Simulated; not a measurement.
# P: comparing deformations

Computed with an electronic-structure code, DFT PBEsol, scalar-relativistic, plane waves, PAW. Settings: plane waves to 420 eV, k-mesh 8×1×6 (Γ-centred), Gaussian smearing 0.05 eV. No spin polarisation. Energies are free energies at this smearing, counted from the undisturbed cell; pressure is positive in compression.

Zero of the scan (relaxed at this level; this form isn't the usual structure):

```yaml
crystal:
  lattice:
    - [3.28437, 0.00000, 0.00000]
    - [0.00000, 34.87475, 0.00000]
    - [0.00000, 0.00000, 4.43691]
  atoms:
    - { symbol: P, position: [0.00000, 0.96969, 0.58262] }
    - { symbol: P, position: [0.00000, 0.03031, 0.41738] }
    - { symbol: P, position: [0.50000, 0.03031, 0.08262] }
    - { symbol: P, position: [0.50000, 0.96969, 0.91738] }
```

The cell holds layers and no dispersion correction was added, so their binding is poorly described.

The cell is strained by ε times a Voigt pattern (xx, yy, zz, yz, xz, xy; engineering shear) with fractional coordinates fixed. τ = (1/V0) dE/dε comes from the stress tensor. Of each scan, only the three points used here are listed.

| pattern | ε | τ (GPa) |
| --- | --- | --- |
| (0, 0, 1, 0, 0, 0) | -0.0100 | -0.212 |
| (0, 0, 1, 0, 0, 0) | 0.0000 | -0.001 |
| (0, 0, 1, 0, 0, 0) | 0.0100 | 0.205 |
| (1, 1, 0, 0, 0, 0) | -0.0150 | -0.95 |
| (1, 1, 0, 0, 0, 0) | 0.0000 | -0.01 |
| (1, 1, 0, 0, 0, 0) | 0.0150 | 0.83 |

Problem. Which constants do the scans give, and which deformation costs least for the same size of strain tensor?

Solution. The slope dτ/dε at zero (parabola through three points) is pᵀCp: (0, 0, 1, 0, 0, 0) gives C33 = 20.8 GPa; (1, 1, 0, 0, 0, 0) gives C11 + C22 + 2 C12 = 59 GPa. The size of the strain tensor, ε:ε, is ε² times 1.0, 2.0. Per unit of it the stiffnesses are 20.8, 30 GPa, so (0, 0, 1, 0, 0, 0) is the softest of these: at ε:ε = (1 %)² the quadratic term costs 0.83 meV/atom against 1.18 for the stiffest. These are clamped-ion values.

Forces appear on the atoms along this scan, and letting them relax would lower the energy and soften the response.

Timing: 19 of the runs behind this (PBEsol single point; inputs of 4 atoms) needed 4.8 to 9.6 s of wall time each (median 6.7 s), on 1 to 2 threads of AMD EPYC 7R43 (Zen 3) or Intel Xeon Platinum 8488C (Sapphire Rapids). Launch command of the longest: `dft run input.yaml --threads 1 --pin off --max-ram 2560MiB --backend cpu --events-out ev --progress --plain --runs-dir out`. The hosts were shared with other jobs. The program was a development build.
